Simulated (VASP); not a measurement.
# LiHS (Pmc2_1) in VASP: electric field gradients with PBE

Aim: the electric field gradients of LiHS with PBE.

All numbers are computed with VASP 6.6.1; they aren't measurements. Logs are shortened: lines on timing, memory, paths and dates and some standing lists are left out, and cuts for length are marked.

**1. The crystal as given**

The structure is orthorhombic, space group Pmc2_1 (No. 26). The conventional cell has a = 6.149 Å, b = 3.938 Å, c = 7.834 Å, α = 90.00°, β = 90.00°, γ = 90.00°. Around Li (site symmetry 1) lie 4 S at 2.48 to 2.51 Å and 1 H at 2.85 Å. Around H (site symmetry m) lie 1 S at 1.35 Å. Around H (site symmetry m) lie 1 S at 1.35 Å. S (site symmetry m) is surrounded by 1 H at 1.35 Å. S (site symmetry m) has 1 H at 1.35 Å as nearest neighbours.

**2. Electric field gradients, PBE**

The input, INCAR:

```
PREC = Accurate ; ENCUT = 520
EDIFF = 1E-8 ; ISMEAR = -1
SIGMA = 0.02 ; LREAL = False
LASPH = True ; NELM = 100
ALGO = Fast ; ISIF = 2
LWAVE = False ; LCHARG = False
GGA = PE ; LEFG = True
NBANDS = 32
```

The input, KPOINTS:

```
regular mesh
0
Gamma
  5 7 4
```

The input, POSCAR:

```
LiHS
1.0
    6.1492500000      0.0000000000      0.0000000000
    0.0000000000      3.9379400000      0.0000000000
    0.0000000000      0.0000000000      7.8336700000
Li H S
4 4 4
Direct
    0.2501800000      0.5005000000      0.7485600000
    0.7498200000      0.4995000000      0.2485600000
    0.7498200000      0.5005000000      0.7485600000
    0.2501800000      0.4995000000      0.2485600000
    0.0000000000      0.9858700000      0.4339400000
    0.0000000000      0.0141300000      0.9339400000
    0.5000000000      0.1244700000      0.9996400000
    0.5000000000      0.8755300000      0.4996400000
    0.5000000000      0.4666600000      0.9998200000
    0.5000000000      0.5333400000      0.4998200000
    0.0000000000      0.9975800000      0.2620900000
    0.0000000000      0.0024200000      0.7620900000
```

Potentials or basis: VASP PAW PBE potentials, release 64 (Li_sv, H, S).

Command:

```
$ cat potpaw_PBE.64/Li_sv/POTCAR potpaw_PBE.64/H/POTCAR potpaw_PBE.64/S/POTCAR > POTCAR
$ mpirun -np 1 vasp_std > vasp.out
```

OUTCAR:

```text
PREC = Accurate
   ENCUT = 520
   EDIFF = 1E-8
   ISMEAR = -1
   LREAL = False
   LASPH = True
   NELM = 100
   ISIF = 2
   GGA = PE

 ion  position               nearest neighbor table
   1  0.250  0.501  0.749-  10 2.48  12 2.50   9 2.50  12 2.51
   2  0.750  0.499  0.249-   9 2.48  11 2.50  10 2.50  11 2.51
   3  0.750  0.501  0.749-  10 2.48  12 2.50   9 2.50  12 2.51
   4  0.250  0.499  0.249-   9 2.48  11 2.50  10 2.50  11 2.51
   5  0.000  0.986  0.434-  11 1.35
   6  0.000  0.014  0.934-  12 1.35
   7  0.500  0.124  1.000-   9 1.35
   8  0.500  0.876  0.500-  10 1.35
   9  0.500  0.467  1.000-   7 1.35   4 2.48   2 2.48   1 2.50   3 2.50
  10  0.500  0.533  0.500-   8 1.35   3 2.48   1 2.48   4 2.50   2 2.50
  11  0.000  0.998  0.262-   5 1.35   4 2.50   2 2.50   4 2.51   2 2.51
  12  0.000  0.002  0.762-   6 1.35   3 2.50   1 2.50   1 2.51   3 2.51

  LATTYP: Found a simple orthorhombic cell.
 ALAT       =     3.9379400000
 B/A-ratio  =     1.5615397898
 C/A-ratio  =     1.9892811978

  Lattice vectors:

 A1 = (   0.0000000000,  -3.9379400000,   0.0000000000)
 A2 = (   6.1492500000,   0.0000000000,   0.0000000000)
 A3 = (   0.0000000000,   0.0000000000,   7.8336700000)

Analysis of symmetry for initial positions (statically):
=====================================================================
 Subroutine PRICEL returns:
 Original cell was already a primitive cell.

 Routine SETGRP: Setting up the symmetry group for a
 simple orthorhombic supercell.

 Subroutine GETGRP returns: Found  4 space group operations
 (whereof  2 operations were pure point group operations)
 out of a pool of  8 trial point group operations.

The static configuration has the point symmetry C_1h.
 The point group associated with its full space group is C_2v.

Analysis of symmetry for dynamics (positions and initial velocities):
=====================================================================
 Subroutine PRICEL returns:
 Original cell was already a primitive cell.

 Routine SETGRP: Setting up the symmetry group for a
 simple orthorhombic supercell.

 Subroutine GETGRP returns: Found  4 space group operations
 (whereof  2 operations were pure point group operations)
 out of a pool of  8 trial point group operations.

The dynamic configuration has the point symmetry C_1h.
 The point group associated with its full space group is C_2v.

 Subroutine INISYM returns: Found  4 space group operations
 (whereof  2 operations are pure point group operations),
 and found     1 'primitive' translations

----------------------------------------------------------------------------------------

                                     Primitive cell

  volume of cell :     189.6953

  direct lattice vectors                    reciprocal lattice vectors
     6.149250000  0.000000000  0.000000000     0.162621458  0.000000000  0.000000000
     0.000000000  3.937940000  0.000000000     0.000000000  0.253939877  0.000000000
     0.000000000  0.000000000  7.833670000     0.000000000  0.000000000  0.127654088

  length of vectors
     6.149250000  3.937940000  7.833670000     0.162621458  0.253939877  0.127654088

  position of ions in fractional coordinates (direct lattice)
     0.250180000  0.500500000  0.748560000
     0.749820000  0.499500000  0.248560000
     0.749820000  0.500500000  0.748560000
     0.250180000  0.499500000  0.248560000
     0.000000000  0.985870000  0.433940000
     0.000000000  0.014130000  0.933940000
     0.500000000  0.124470000  0.999640000
     0.500000000  0.875530000  0.499640000
     0.500000000  0.466660000  0.999820000
     0.500000000  0.533340000  0.499820000
     0.000000000  0.997580000  0.262090000
     0.000000000  0.002420000  0.762090000

  ion indices of the primitive-cell ions
   primitive index   ion index
                 1           1
                 2           2
                 3           3
                 4           4
                 5           5
                 6           6
                 7           7
                 8           8
                 9           9
                10          10
                11          11
                12          12

----------------------------------------------------------------------------------------

 KPOINTS: regular mesh
[... 62 lines left out ...]
   ISPIN  =      1    spin polarized calculation?
   LNONCOLLINEAR =      F non collinear calculations
   LSORBIT =      F    spin-orbit coupling
   LASPH  =      T    aspherical Exc in radial PAW
   ENCUT  =  520.0 eV  38.22 Ry    6.18 a.u.  11.43  7.32 14.57*2*pi/ulx,y,z
   NELM   =    100;   NELMIN=  2; NELMDL= -5     # of ELM steps
   EDIFF  = 0.1E-07   stopping-criterion for ELM
   LREAL  =      F    real-space projection
   EDIFFG = 0.1E-06   stopping-criterion for IOM
   NSW    =      0    number of steps for IOM
   IBRION =     -1    ionic relax: 0-MD 1-quasi-New 2-CG
   NFREE  =      0    steps in history (QN), initial steepest desc. (CG)
   ISIF   =      2    stress and relaxation
   ISYM   =      2    0-nonsym 1-usesym 2-fastsym
   POTIM  = 0.5000    time-step for ionic-motion
   TEBEG  =    0.0;   TEEND  =   0.0 temperature during run
   PSTRESS=    0.0 pullay stress
   NELECT =      40.0000    total number of electrons
   NUPDOWN=      -1.0000    fix difference up-down
   EMIN   =  10.00;   EMAX   =-10.00  energy-range for DOS
   EFERMI =   0.00;   METHOD = LEGACY
   ISMEAR =    -1;   SIGMA  =   0.02  broadening in eV -4-tet -1-fermi 0-gaus
   EFERMI_NEDOS =   21; number of points for ismear=-14 and -15
   IALGO  =     68    algorithm
   IMIX   =      4    mixing-type and parameters
     AMIX     =   0.40;   BMIX     =  1.00
     AMIX_MAG =   1.60;   BMIX_MAG =  1.00
  volume/ion in A,a.u.               =      15.81       106.68
  Fermi-wavevector in a.u.,A,eV,Ry     =   0.974412  1.841372 12.918445  0.949479
  Thomas-Fermi vector in A             =   2.104870
   LORBIT       =      0    0 simple, 1 ext, 2 COOP (PROOUT), +10 PAW based schemes
   GGA     = PE    functional components
   LHFCALC =     F    Hartree Fock is set to
   AEXX    =    0.0000 exact exchange contribution
   IVDW    =     0    specifies the selected vdW correction
   LEPSILON=     F    determine dielectric tensor
   LRPA    =     F    only Hartree local field effects (RPA)
 non-spin polarized calculation
 RMM-DIIS sequential band-by-band and
  energy-cutoff  :      520.00
  volume of cell :      189.70
 maximum number of plane-waves:      5147
 NGX is ok and might be reduce to    48
   NGX = 23   NGY = 15   NGZ = 29

 number of electron      39.9999983 magnetization

 Free energy of the ion-electron system (eV)
  ---------------------------------------------------
  ext. energy  EPLUGINS =         0.00000000
  ---------------------------------------------------
  free energy    TOTEN  =       -47.01573877 eV

  energy without entropy =      -47.01573877  energy(sigma->0) =      -47.01573877

 E-fermi :   0.6959     XC(G=0):  -7.7419

 val. band max:        0.2289540180   @ k =   0.0000   0.0000   0.0000
 cond. band min:       3.7759393930   @ k =   0.0000   0.0000   0.0000
 fundamental gap:      3.5469853750
 Fermi energy:         0.6958513911

 k-point     1 :       0.0000    0.0000    0.0000
  band No.  band energies     occupation
      1     -43.9969      2.00000
      2     -43.9965      2.00000
      3     -43.9905      2.00000
      4     -43.9902      2.00000
      5     -11.9856      2.00000
      6     -11.6552      2.00000
[... 829 lines left out ...]
     31       8.3535      0.00000
     32       8.5942      0.00000

 [... further k-points ...]

------------------------ aborting loop because EDIFF is reached ----------------------------------------

  FORCE on cell =-STRESS in cart. coord.  units (eV):
  Direction    XX          YY          ZZ          XY          YZ          ZX
  --------------------------------------------------------------------------------------
  -------------------------------------------------------------------------------------
  Total        0.2190813      0.3132727      0.6559081      0.0000000      0.0000000      0.0000000
  in kB        1.8503734      2.6459192      5.5398382      0.0000000      0.0000000      0.0000000
  external PRESSURE =       3.3453769 kB  Pullay stress =       0.0000000 kB

 VOLUME and BASIS-vectors are now :
 -----------------------------------------------------------------------------
  energy-cutoff  :      520.00
  volume of cell :      189.70
      direct lattice vectors                 reciprocal lattice vectors
     6.149250000  0.000000000  0.000000000     0.162621458  0.000000000  0.000000000
     0.000000000  3.937940000  0.000000000     0.000000000  0.253939877  0.000000000
     0.000000000  0.000000000  7.833670000     0.000000000  0.000000000  0.127654088

 POSITION                                       TOTAL-FORCE (eV/Angst)
 -----------------------------------------------------------------------------------
      1.53842      1.97094      5.86397        -0.011761      0.011052      0.001519
      4.61083      1.96700      1.94714         0.011761     -0.011052      0.001519
      4.61083      1.97094      5.86397         0.011761      0.011052      0.001519
      1.53842      1.96700      1.94714        -0.011761     -0.011052      0.001519
      0.00000      3.88230      3.39934        -0.000000      0.027419      0.107622
      0.00000      0.05564      7.31618        -0.000000     -0.027419      0.107622
      3.07463      0.49016      7.83085        -0.000000     -0.088792     -0.000487
      3.07463      3.44778      3.91401        -0.000000      0.088792     -0.000487
      3.07463      1.83768      7.83226        -0.000000      0.091771     -0.001815
      3.07463      2.10026      3.91542        -0.000000     -0.091771     -0.001815
      0.00000      3.92841      2.05313        -0.000000      0.008084     -0.108359
      0.00000      0.00953      5.96996        -0.000000     -0.008084     -0.108359
 -----------------------------------------------------------------------------------
    total drift:                                0.000000     -0.000000     -0.001043

  FREE ENERGIE OF THE ION-ELECTRON SYSTEM (eV)
  ---------------------------------------------------
  free  energy   TOTEN  =       -47.0157387662 eV

  energy  without entropy=      -47.0157387662  energy(sigma->0) =      -47.01573877

 Electric field gradients (V/A^2)
---------------------------------------------------------------------
 ion       V_xx      V_yy      V_zz      V_xy      V_xz      V_yz
---------------------------------------------------------------------
   1      -0.081     0.044     0.037    -0.010     0.056     0.051
   2      -0.081     0.044     0.037    -0.010    -0.056    -0.051
   3      -0.081     0.044     0.037     0.010    -0.056     0.051
   4      -0.081     0.044     0.037     0.010     0.056    -0.051
   5     -11.323   -10.863    22.186    -0.000     0.000    -1.124
   6     -11.323   -10.863    22.186    -0.000    -0.000     1.124
   7     -11.282    22.172   -10.890     0.000     0.000     0.029
   8     -11.282    22.172   -10.890    -0.000     0.000    -0.029
   9     -94.139   168.566   -74.427    -0.000    -0.000     0.073
  10     -94.139   168.566   -74.427     0.000     0.000    -0.073
  11     -94.321   -72.830   167.151    -0.000    -0.000    -8.334
  12     -94.321   -72.830   167.151    -0.000    -0.000     8.334
---------------------------------------------------------------------

 Electric field gradients after diagonalization (V/A^2)
 (convention: |V_zz| > |V_xx| > |V_yy|)
----------------------------------------------------------------------
 ion       V_xx      V_yy      V_zz     asymmetry (V_yy - V_xx)/ V_zz
----------------------------------------------------------------------
   1       0.097     0.011    -0.109       0.790
   2       0.097     0.011    -0.109       0.790
   3       0.097     0.011    -0.109       0.790
   4       0.097     0.011    -0.109       0.790
   5     -11.323   -10.901    22.224       0.019
   6     -11.323   -10.901    22.224       0.019
   7     -11.282   -10.890    22.172       0.018
   8     -11.282   -10.890    22.172       0.018
   9     -94.139   -74.427   168.566       0.117
  10     -94.139   -74.427   168.566       0.117
  11     -94.321   -73.119   167.440       0.127
  12     -94.321   -73.119   167.440       0.127
----------------------------------------------------------------------

           NMR quadrupolar parameters

 Cq : quadrupolar parameter    Cq=e*Q*V_zz/h
 eta: asymmetry parameters     (V_yy - V_xx)/ V_zz
 Q  : nuclear electric quadrupole moment in mb (millibarn)
----------------------------------------------------------------------
 ion       Cq(MHz)       eta       Q (mb)
----------------------------------------------------------------------
   1      -0.000       0.790       1.000
   2      -0.000       0.790       1.000
   3      -0.000       0.790       1.000
   4      -0.000       0.790       1.000
   5       0.054       0.019       1.000
   6       0.054       0.019       1.000
   7       0.054       0.018       1.000
   8       0.054       0.018       1.000
   9       0.408       0.117       1.000
  10       0.408       0.117       1.000
  11       0.405       0.127       1.000
  12       0.405       0.127       1.000
----------------------------------------------------------------------
```

Wall time 7.3 min (1 thread of Intel Xeon Platinum 8375C at 2.90GHz (Ice Lake), shared host); peak memory 0.38 GiB.

What came out:

| Item | Value |
| --- | --- |
| Free energy | -47.0157 eV |
| Largest force | 0.111 eV/Å |
| Band gap on the k mesh | 3.55 eV, direct |

Forces on the atoms (eV/Å):
```
Li  -0.012  0.011  0.002
Li   0.012 -0.011  0.002
Li   0.012  0.011  0.002
Li  -0.012 -0.011  0.002
H    0.000  0.027  0.108
H    0.000 -0.027  0.108
H    0.000 -0.089  0.000
H    0.000  0.089  0.000
S    0.000  0.092 -0.002
S    0.000 -0.092 -0.002
S    0.000  0.008 -0.108
S    0.000 -0.008 -0.108
```

Electric field gradients, principal values (V/Å²):
```csv
atom,Vxx,Vyy,Vzz
1 Li,0.011,0.097,-0.109
2 Li,0.011,0.097,-0.109
3 Li,0.011,0.097,-0.109
4 Li,0.011,0.097,-0.109
5 H,-10.901,-11.323,22.224
6 H,-10.901,-11.323,22.224
7 H,-10.890,-11.282,22.172
8 H,-10.890,-11.282,22.172
9 S,-74.427,-94.139,168.566
10 S,-74.427,-94.139,168.566
11 S,-73.119,-94.321,167.440
12 S,-73.119,-94.321,167.440
```

Caveat: the cutoff is under 1.25 times the usual one of these potentials, so pressure, stress and relaxed cells hold a basis-set (Pulay) error; an odd mesh through Γ misses points on the zone boundary, where band edges often lie.
